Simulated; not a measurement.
**SbBr3: the band gap up the ladder of functionals**

The task here is to estimate one member of a computed series from the others.

The runs shown are made with an electronic-structure code. PAW datasets, plane waves. The values are computed, spin-unpolarised, and not measurements.

## Starting point

The cell was relaxed beforehand with r2SCAN+rVV10.

Space group Pnma (No. 62), orthorhombic; a = 8.122 Å, b = 9.770 Å, c = 6.698 Å in the conventional setting, 33.22 Å³ an atom. Near Sb stand 3 Br at 2.54–2.56 Å; near Br stand 1 Sb at 2.56 Å; near Br stand 1 Sb at 2.54 Å.

As a file:

```xyz
16
Lattice="8.1219 0.0000 0.0000 0.0000 9.7701 0.0000 0.0000 0.0000 6.6982" Properties=species:S:1:pos:R:3 pbc="T T T"
Sb    3.9411    2.4425    3.1946
Sb    0.1199    7.3276    6.5438
Sb    4.1808    7.3276    3.5036
Sb    8.0021    2.4425    0.1545
Br    2.5581    9.1398    4.2945
Br    0.5454    2.4425    4.4056
Br    1.5029    0.6303    0.9453
Br    1.5029    4.2547    0.9453
Br    3.5156    7.3276    1.0565
Br    7.5765    7.3276    2.2926
Br    5.5639    0.6303    2.4038
Br    6.6190    9.1398    5.7529
Br    5.5639    4.2547    2.4038
Br    6.6190    5.5154    5.7529
Br    2.5581    5.5154    4.2945
Br    4.6063    2.4425    5.6417
```

Set-up of the first run:

input.yaml

```yaml
crystal:
  lattice:
    - [8.1219264501, 0.0, 0.0]
    - [0.0, 9.7700908912, 0.0]
    - [0.0, 0.0, 6.6982475393]
  atoms:
    - { symbol: Sb, position: [0.4852429188, 0.25, 0.4769357201] }
    - { symbol: Sb, position: [0.0147570812, 0.75, 0.9769357201] }
    - { symbol: Sb, position: [0.5147570812, 0.75, 0.5230642799] }
    - { symbol: Sb, position: [0.9852429188, 0.25, 0.0230642799] }
    - { symbol: Br, position: [0.3149591838, 0.935484206, 0.6411323433] }
    - { symbol: Br, position: [0.0671488832, 0.25, 0.6577276544] }
    - { symbol: Br, position: [0.1850408162, 0.064515794, 0.1411323433] }
    - { symbol: Br, position: [0.1850408162, 0.435484206, 0.1411323433] }
    - { symbol: Br, position: [0.4328511168, 0.75, 0.1577276544] }
    - { symbol: Br, position: [0.9328511168, 0.75, 0.3422723456] }
    - { symbol: Br, position: [0.6850408162, 0.064515794, 0.3588676567] }
    - { symbol: Br, position: [0.8149591838, 0.935484206, 0.8588676567] }
    - { symbol: Br, position: [0.6850408162, 0.435484206, 0.3588676567] }
    - { symbol: Br, position: [0.8149591838, 0.564515794, 0.8588676567] }
    - { symbol: Br, position: [0.3149591838, 0.564515794, 0.6411323433] }
    - { symbol: Br, position: [0.5671488832, 0.25, 0.8422723456] }
kpoints:
  mp_grid: { grid: [4, 4, 4] }
  band_path:
    path:
      - [[0.0, 0.0, 0.0], [0.5, 0.0, 0.0], [0.5, 0.5, 0.0], [0.0, 0.5, 0.0], [0.0, 0.0, 0.0], [0.0, 0.0, 0.5], [0.5, 0.0, 0.5], [0.5, 0.5, 0.5], [0.0, 0.5, 0.5], [0.0, 0.0, 0.5]]
      - [[0.5, 0.0, 0.0], [0.5, 0.0, 0.5]]
      - [[0.0, 0.5, 0.0], [0.0, 0.5, 0.5]]
      - [[0.5, 0.5, 0.0], [0.5, 0.5, 0.5]]
    npoints: 10
hamiltonian:
  xc: pbe
scf:
  occupations: { method: fermi_dirac, width: 0.02 }
  n_extra_bands: 8
output:
  forces: true
  stress: true
  eigenvalues: true
```

Steps of the session up to this table: PBE bands along the symmetry lines; r2SCAN; HSE06 at the same geometry; PBE+SOC; Single point with PBE0.

One of the session's tables, all rows but one given; the rest of the session is left out.

```
  level  gap (eV)
    PBE      2.90
 r2SCAN      3.28
  HSE06      3.79
PBE+SOC      2.78
   PBE0         ?
```

Estimate the missing values for PBE0.

**Answer.** gap (eV): 4.49. In the column «gap (eV)» it is the highest.

Meshes: PBE 4×4×4, r2SCAN 4×4×4, HSE06 2×2×2, PBE+SOC 4×4×4, PBE0 2×2×2

What this shows: The gap runs from 2.78 eV (PBE+SOC) to 4.49 eV (PBE0). Against HSE06, PBE is short by 0.89 eV, at 77 % of it, and r2SCAN 87 %. PBE0 lies 0.70 eV above HSE06, which differs from it by screening the long-range exchange.

Caveats from the session: Warnings in the runs' records: stress scf threshold loose, stress exchange threshold loose.

Run times: 5 timed runs behind this (inputs of 16 atoms) took 21 s to 2 min of wall time each (median 47 s), on one NVIDIA H100 GPU, with 2 threads of AMD EPYC 7R13 (Zen 3). Of these: r2SCAN single point, 21 s; PBE band structure, 47 s; PBE0 single point, 64 s; HSE06 single point, 2 min. This isn't a like-for-like benchmark. The hosts were shared, so the times are rough. The program was a development build.
